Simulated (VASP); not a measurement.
# Ti3GeC2 (P6_3/mmc) in VASP: equation of state, part 2 of 2

VASP 6.6.1. Earlier steps stand in the parts before.

## (3) Equation of state, PBE, 11.80 Å³/atom (volume scaled by 0.96)

INCAR

```
PREC = Accurate
ENCUT = 520
EDIFF = 1E-7
ISMEAR = -1
SIGMA = 0.05
LREAL = F
LASPH = T
NELM = 80
ALGO = Normal
ISIF = 2
LWAVE = F
LCHARG = F
GGA = PE
NBANDS = 70
```

KPOINTS

```
regular mesh
0
Gamma
  10 10 2
```

POSCAR

```
Ti3GeC2
1.0
    3.0505290409      0.0000000000      0.0000000000
   -1.5252645205      2.6418356445      0.0000000000
    0.0000000000      0.0000000000     17.5728523383
Ge Ti C
2 6 4
Direct
    0.0000000000      0.0000000000      0.2500000000
    0.0000000000      0.0000000000      0.7500000000
    0.0000000000      0.0000000000      0.5000000000
    0.0000000000      0.0000000000      0.0000000000
    0.6666666667      0.3333333333      0.6329954400
    0.3333333333      0.6666666667      0.3670045600
    0.3333333333      0.6666666667      0.1329954400
    0.6666666667      0.3333333333      0.8670045600
    0.6666666667      0.3333333333      0.0720220000
    0.3333333333      0.6666666667      0.9279780000
    0.3333333333      0.6666666667      0.5720220000
    0.6666666667      0.3333333333      0.4279780000
```

Potentials or basis: VASP PAW PBE potentials, release 64 (Ge_d, Ti_sv, C).

On the command line:

```console
$ cat potpaw_PBE.64/Ge_d/POTCAR potpaw_PBE.64/Ti_sv/POTCAR potpaw_PBE.64/C/POTCAR > POTCAR
$ mpirun -np 1 vasp_std > vasp.out
```

It took 5 min on 1 thread of Intel Xeon Platinum 8488C (Sapphire Rapids), shared host; peak memory 0.4 GiB.

It converged, with:

| Quantity | Value |
| --- | --- |
| Free energy | -102.9649 eV |
| Pressure | 9.9 GPa |
| Largest force | 0.173 eV/Å |
| Band gap on the k mesh | none (metal or under the smearing width) |

## (4) Equation of state, PBE, 12.05 Å³/atom (volume scaled by 0.98)

INCAR

```
SYSTEM = Ti3GeC2
PREC = Accurate
ENCUT = 520
EDIFF = 1E-7
ISMEAR = -1
SIGMA = 0.05
LREAL = .False.
LASPH = .True.
NELM = 80
ALGO = Normal
ISIF = 2
LWAVE = .False.
LCHARG = .False.
GGA = PE
NBANDS = 70
```

KPOINTS

```
regular mesh
0
Gamma
  10 10 2
  0 0 0
```

POSCAR: that of step 3 with these lines changed.

```diff
@@ -2,5 +2,5 @@
 1.0
-    3.0505290409      0.0000000000      0.0000000000
-   -1.5252645205      2.6418356445      0.0000000000
-    0.0000000000      0.0000000000     17.5728523383
+    3.0715678371      0.0000000000      0.0000000000
+   -1.5357839185      2.6600557764      0.0000000000
+    0.0000000000      0.0000000000     17.6940482532
 Ge Ti C
```

On the command line:

```console
$ cat potpaw_PBE.64/Ge_d/POTCAR potpaw_PBE.64/Ti_sv/POTCAR potpaw_PBE.64/C/POTCAR > POTCAR
$ mpirun -np 1 vasp_std > vasp.out
```

Wall time 5.2 min (1 thread of Intel Xeon Platinum 8488C (Sapphire Rapids), shared host); peak memory 0.4 GiB.

Results (log left out):

```
Free energy            : -103.1050 eV
Pressure               : 5.3 GPa
Largest force          : 0.066 eV/Å
Band gap on the k mesh : none (metal or under the smearing width)
```

## (5) Equation of state, PBE, 12.54 Å³/atom (volume scaled by 1.02)

INCAR

```
SYSTEM = Ti3GeC2
PREC     = Accurate       ! precision mode
ENCUT    = 520            ! plane-wave cutoff, eV
EDIFF    = 1E-7           ! SCF threshold, eV
ISMEAR   = -1             ! smearing method
SIGMA    = 0.05           ! smearing width, eV
LREAL    = .False.        ! projectors in reciprocal space
LASPH    = .True.         ! aspherical terms in the spheres
NELM     = 100            ! most SCF steps
ALGO     = Normal         ! electronic algorithm
ISIF     = 2              ! what is computed and relaxed
LWAVE    = .False.        ! write WAVECAR
LCHARG   = .False.        ! write CHGCAR
GGA      = PE             ! functional
NBANDS   = 70             ! bands
```

KPOINTS

```
Automatic mesh
0
Gamma
  10 10 2
  0 0 0
```

POSCAR: that of step 4 with these lines changed.

```diff
@@ -2,5 +2,5 @@
 1.0
-    3.0715678371      0.0000000000      0.0000000000
-   -1.5357839185      2.6600557764      0.0000000000
-    0.0000000000      0.0000000000     17.6940482532
+    3.1128018559      0.0000000000      0.0000000000
+   -1.5564009279      2.6957654842      0.0000000000
+    0.0000000000      0.0000000000     17.9315806005
 Ge Ti C
```

Potentials or basis: VASP PAW PBE potentials, release 64 (Ge_d, Ti_sv, C).

On the command line:

```console
$ cat potpaw_PBE.64/Ge_d/POTCAR potpaw_PBE.64/Ti_sv/POTCAR potpaw_PBE.64/C/POTCAR > POTCAR
$ mpirun -np 1 vasp_std > vasp.out
```

OUTCAR:

```text
SYSTEM = Ti3GeC2
   PREC = Accurate
   ENCUT = 520
   EDIFF = 1E-7
   ISMEAR = -1
   LREAL = .False.
   LASPH = .True.
   NELM = 100
   ISIF = 2
   GGA = PE

 Found     28 irreducible k-points:

 Following reciprocal coordinates:
            Coordinates               Weight
  0.000000  0.000000  0.000000      1.000000
  0.100000  0.000000  0.000000      6.000000
  0.200000  0.000000  0.000000      6.000000
  0.300000  0.000000  0.000000      6.000000
  0.400000  0.000000  0.000000      6.000000
  0.500000  0.000000  0.000000      3.000000
   k-points           NKPTS =     28   k-points in BZ     NKDIM =     28   number of bands    NBANDS=     70
   number of dos      NEDOS =    301   number of ions     NIONS =     12
   total plane-waves  NPLWV =  80640
   dimension x,y,z NGX =    24 NGY =   24 NGZ =  140
   dimension x,y,z NGXF=    48 NGYF=   48 NGZF=  280
   ions per type =               2   6   4
   NGX,Y,Z   is equivalent  to a cutoff of  12.82, 12.82, 12.98 a.u.
   NGXF,Y,Z  is equivalent  to a cutoff of  25.64, 25.64, 25.96 a.u.
 SYSTEM =  Ti3GeC2
   PREC   = accura    normal or accurate (medium, high low for compatibility)
[... 501 lines left out ...]

 [... further k-points ...]

------------------------ aborting loop because EDIFF is reached ----------------------------------------

  FORCE on cell =-STRESS in cart. coord.  units (eV):
  Direction    XX          YY          ZZ          XY          YZ          ZX
  --------------------------------------------------------------------------------------
  -------------------------------------------------------------------------------------
  Total       -2.7376436     -2.7376436     -1.9155695     -0.0000000      0.0000000     -0.0000000
  in kB      -29.1497839    -29.1497839    -20.3965324     -0.0000000      0.0000000     -0.0000000
  external PRESSURE =     -26.2320334 kB  Pullay stress =       0.0000000 kB

 VOLUME and BASIS-vectors are now :
 -----------------------------------------------------------------------------
  energy-cutoff  :      520.00
  volume of cell :      150.47
      direct lattice vectors                 reciprocal lattice vectors
     3.112801856  0.000000000  0.000000000     0.321253985  0.185476075  0.000000000
    -1.556400928  2.695765484  0.000000000     0.000000000  0.370952149  0.000000000
     0.000000000  0.000000000 17.931580600     0.000000000  0.000000000  0.055767532

 POSITION                                       TOTAL-FORCE (eV/Angst)
 -----------------------------------------------------------------------------------
      0.00000      0.00000      4.48290         0.000000      0.000000      0.000000
      0.00000      0.00000     13.44869         0.000000     -0.000000     -0.000000
      0.00000      0.00000      8.96579        -0.000000      0.000000      0.000000
      0.00000      0.00000      0.00000        -0.000000      0.000000      0.000000
      1.55640      0.89859     11.35061        -0.000000      0.000000     -0.306791
     -0.00000      1.79718      6.58097         0.000000     -0.000000      0.306791
     -0.00000      1.79718      2.38482        -0.000000     -0.000000     -0.306791
      1.55640      0.89859     15.54676        -0.000000      0.000000      0.306791
      1.55640      0.89859      1.29147        -0.000000     -0.000000      0.015344
     -0.00000      1.79718     16.64011         0.000000      0.000000     -0.015344
     -0.00000      1.79718     10.25726         0.000000      0.000000      0.015344
      1.55640      0.89859      7.67432        -0.000000     -0.000000     -0.015344
 -----------------------------------------------------------------------------------
    total drift:                                0.000000      0.000000      0.000000

  FREE ENERGIE OF THE ION-ELECTRON SYSTEM (eV)
  ---------------------------------------------------
  free  energy   TOTEN  =      -103.1517681878 eV

  energy  without entropy=     -103.1201058092  energy(sigma->0) =     -103.13593700
```

Wall time 5.4 min (1 thread of Intel Xeon Platinum 8488C (Sapphire Rapids), shared host); peak memory 0.4 GiB.

What came out:

```yaml
Free_energy: -103.1518 eV
Pressure: -2.6 GPa
Largest_force: 0.307 eV/Å
Band_gap_on_the_k_mesh: none (metal or under the smearing width)
```

## (6) Equation of state, PBE, 12.79 Å³/atom (volume scaled by 1.04)

INCAR

```
SYSTEM = Ti3GeC2
ALGO = Normal
EDIFF = 1E-7
ENCUT = 520
GGA = PE
ISIF = 2
ISMEAR = -1
LASPH = .True.
LCHARG = .False.
LREAL = .False.
LWAVE = .False.
NBANDS = 70
NELM = 60
PREC = Accurate
SIGMA = 0.05
```

KPOINTS

```
k-points
0
Gamma
  10 10 2
  0 0 0
```

POSCAR: that of step 5 with these lines changed.

```diff
@@ -2,5 +2,5 @@
 1.0
-    3.1128018559      0.0000000000      0.0000000000
-   -1.5564009279      2.6957654842      0.0000000000
-    0.0000000000      0.0000000000     17.9315806005
+    3.1330154213      0.0000000000      0.0000000000
+   -1.5665077107      2.7132709454      0.0000000000
+    0.0000000000      0.0000000000     18.0480226983
 Ge Ti C
```

Potentials or basis: VASP PAW PBE potentials, release 64 (Ge_d, Ti_sv, C).

On the command line:

```console
$ cat potpaw_PBE.64/Ge_d/POTCAR potpaw_PBE.64/Ti_sv/POTCAR potpaw_PBE.64/C/POTCAR > POTCAR
$ mpirun -np 1 vasp_std > vasp.out
```

It took 5.3 min on 1 thread of Intel Xeon Platinum 8488C (Sapphire Rapids), shared host; peak memory 0.4 GiB.

Results (log left out):

```yaml
Free_energy: -103.0732 eV
Pressure: -6.0 GPa
Largest_force: 0.447 eV/Å
Band_gap_on_the_k_mesh: none (metal or under the smearing width)
```

## (7) Equation of state, PBE, 13.03 Å³/atom (volume scaled by 1.06)

INCAR

```
SYSTEM = Ti3GeC2
PREC     = Accurate       ! precision mode
ENCUT    = 520            ! plane-wave cutoff, eV
EDIFF    = 1E-7           ! SCF threshold, eV
ISMEAR   = -1             ! smearing method
SIGMA    = 0.05           ! smearing width, eV
LREAL    = .False.        ! projectors in reciprocal space
LASPH    = .True.         ! aspherical terms in the spheres
NELM     = 80             ! most SCF steps
ALGO     = Normal         ! electronic algorithm
ISIF     = 2              ! what is computed and relaxed
LWAVE    = .False.        ! write WAVECAR
LCHARG   = .False.        ! write CHGCAR
GGA      = PE             ! functional
NBANDS   = 70             ! bands
```

KPOINTS

```
regular mesh
0
Gamma
  10 10 2
  0 0 0
```

POSCAR: that of step 6 with these lines changed.

```diff
@@ -2,5 +2,5 @@
 1.0
-    3.1330154213      0.0000000000      0.0000000000
-   -1.5665077107      2.7132709454      0.0000000000
-    0.0000000000      0.0000000000     18.0480226983
+    3.1529714716      0.0000000000      0.0000000000
+   -1.5764857358      2.7305533919      0.0000000000
+    0.0000000000      0.0000000000     18.1629813563
 Ge Ti C
```

On the command line:

```console
$ cat potpaw_PBE.64/Ge_d/POTCAR potpaw_PBE.64/Ti_sv/POTCAR potpaw_PBE.64/C/POTCAR > POTCAR
$ mpirun -np 1 vasp_std > vasp.out
```

Run time: 5.3 min. Hardware: 1 thread of Intel Xeon Platinum 8488C (Sapphire Rapids), shared host; peak memory 0.4 GiB.

Results (log left out):

| Property | Result |
| --- | --- |
| Free energy | -102.9353 eV |
| Pressure | -9.1 GPa |
| Largest force | 0.577 eV/Å |
| Band gap on the k mesh | none (metal or under the smearing width) |

## (8) Equation of state, PBE

Potentials or basis: VASP PAW PBE potentials, release 64 (Ge_d, Ti_sv, C).

This step only gathers the single runs of the series.

Results:

```yaml
Equilibrium_volume: 12.37 Å³/atom
Bulk_modulus_at_fixed_shape_and_positions: 192 GPa
Pressure_derivative_of_the_bulk_modulus: 4.1
```

Energy against volume, from the lowest point:
```csv
volume (Å³/atom),energy (meV/atom)
11.556,35.75
11.802,16.65
12.047,4.98
12.293,0.00
12.539,1.08
12.785,7.63
13.031,19.13
```

Caveat: the cell was scaled at fixed shape and fractional positions, which overstates the stiffness of a crystal with free parameters, most of all of layers and chains.
